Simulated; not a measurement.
A plane-wave DFT run (scalar-relativistic PAW potentials unless the input names others): input and command.

```yaml
crystal:
  lattice:
    - [-1.6051160627, 1.6051160627, -1.6051160627]
    - [-1.6051160627, -1.6051160627, 1.6051160627]
    - [0.0, 7.7581679775, 5.0827605241]
  atoms:
    - { symbol: Ti, position: [-0.3646125, 0.3646125, 0.875] }
    - { symbol: Ti, position: [0.4479125, 0.5520875, 0.125] }
    - { symbol: Ti, position: [-0.1562625, 0.1562625, 0.375] }
    - { symbol: Ti, position: [0.2395625, 0.7604375, 0.625] }
basis:
  ecutwfc: 420
kpoints:
  mp_grid: { grid: [22, 21, 8] }
hamiltonian:
  xc: pbesol
scf:
  occupations: { method: gaussian, width: 0.15 }
  max_iter: 60
output:
  forces: true
  eigenvalues: true
  stress: true
```

```bash
dft run input.yaml --threads 2 --pin off --max-ram 5120MiB --backend cpu --events-out ev --progress --plain --runs-dir out
```

Abridged log:
```
Warning: crystal.symmetry: narrowed to the stabiliser of the k-point mesh — unitary ops 4 → 2; excluded 2 operations that carry a point of the 22×21×8 mesh (shift [0, 0, 0]) off the mesh (the run samples exactly the mesh kpoints.mp_grid names, as under crystal.symmetry.detect: false, and its converged state has the mesh's symmetry, not the crystal's; ε∞, the Born charges and the force constants of a linear response (`dielectric:` by the response, `phonons.method: dfpt`) are averaged over those of the crystal's operations that the state keeps within a tolerance, where `mesh_tensors`, `unaverage ...
Pseudopotentials: kind: paw
Pseudopotential: Ti, paw, valence charge 12, recommended cutoff 420 eV (normal)
Functional definition: PBEsol
Crystal: 4 atoms, lattice volume = 66.167 Å³
Basis set: ecut = 420 eV, 1305 PW (Γ), exchange–correlation on 40×40×128 points (8 copies of the dense FFT grid, shifted against one another)
Bands: 29, of which v1, the nominal top of the filled ones, is band 24 counted from 1 (23 counted from 0)
Symmetry: 2 space group operations
k-points: 1850 of 3696
Initial density: superposition of atomic densities (neutral atoms: chi_scale 0, normalization atom), corrected by the library's trained network
Initial wavefunctions: pseudopotential atomic-orbital guess
Functional: x = pbesol(κ = 0.804, μ = 0.12345679), c = pbesol(β = 0.046)
SCF iter   1: F=—  HF=-9894.824776 eV  |F-HF|=—  |Δ(HF+E_count)|=         —  Δρ=1.63e-2  dr2=1.24e0  ethr=1.77e-3  ⟨swp⟩=4.1  Hψ=209114  notcnv=0
SCF iter   2: F=—  HF=-9894.797024 eV  |F-HF|=—  |Δ(HF+E_count)|=   2.78e-2  Δρ=6.99e-3  dr2=2.12e-1  ethr=1.77e-3  ⟨swp⟩=1.0  Hψ=68450  notcnv=0
SCF iter   3: F=—  HF=-9894.791320 eV  |F-HF|=—  |Δ(HF+E_count)|=   5.70e-3  Δρ=1.18e-3  dr2=7.04e-4  ethr=4.41e-4  ⟨swp⟩=1.0  Hψ=53641  notcnv=0
SCF iter   4: F=—  HF=-9894.791223 eV  |F-HF|=—  |Δ(HF+E_count)|=   9.67e-5  Δρ=2.35e-4  dr2=7.73e-5  ethr=1.47e-6  ⟨swp⟩=2.4  Hψ=73946  notcnv=0
SCF iter   5: F=—  HF=-9894.791163 eV  |F-HF|=—  |Δ(HF+E_count)|=   5.97e-5  Δρ=5.71e-5  dr2=5.01e-6  ethr=1.61e-7  ⟨swp⟩=1.7  Hψ=68315  notcnv=0
SCF iter   6: F=—  HF=-9894.791163 eV  |F-HF|=—  |Δ(HF+E_count)|=   2.19e-7  Δρ=1.46e-5  dr2=1.84e-7  ethr=1.04e-8  ⟨swp⟩=1.5  Hψ=67469  notcnv=0
SCF iter   7: F=-9894.791163 eV  HF=-9894.791163 eV  |F-HF|=2.24e-8  |Δ(HF+E_count)|=   2.55e-8  Δρ=4.48e-6  dr2=2.80e-8  ethr=2.08e-10  ⟨swp⟩=5.1  Hψ=179902  notcnv=0
SCF 1 converged in 7 iterations: F = -9894.791163 eV  dr2 = 2.80e-8
SCF converged after 7 iterations
Free energy (F): -9894.791163 eV
Harris-Foulkes:  -9894.791163 eV  (|F-HF|=2.24e-8)
Internal energy: -9894.703635 eV  (E = F + TS)
E sigma→0 (E₀):  -9894.747399 eV
Entropy (-TS):   -0.087528 eV (-21.882 meV/atom)
Fermi energy:    13.731497 eV
--- Forces (eV/Å), atoms counted from 1 ---
  atom   1  Ti     0.00000053    -0.70278755    -0.96152452
  atom   2  Ti    -0.00000053     0.70278755     0.96152452
  atom   3  Ti    -0.00001509    -0.23224952    -0.22165632
  atom   4  Ti     0.00001509     0.23224952     0.22165632
--- Stress (GPa, compression-positive) ---
       -4.037730       0.001129      -0.001229
        0.001129       1.502841      -0.520840
       -0.001229      -0.520840       3.198930
  P = ⅓ Tr σ = 0.2213 GPa (2.213 kbar)
```

One setting here is unusual or wrong in general: a mesh that breaks the symmetry (kpoints.mp_grid.grid: [22, 22, 7] → [22, 21, 8]). For this cell it did little harm to the result: the run converged in 7 SCF iterations (reference: 7) with an energy at zero smearing within 0.01 meV/atom of the reference's, pressure 0.22 GPa, largest force 1.191 eV/Å, no gap on the mesh. The program drops the symmetry operations that the mesh breaks, which leaves more k-points to solve, 1850 here. A reference run from the same start on usual settings converged with pressure 0.22 GPa, largest force 1.191 eV/Å, no gap on the mesh.

Time: 89 s on 2 threads of Arm Neoverse V1, on a shared host, peak memory 2.4 GiB.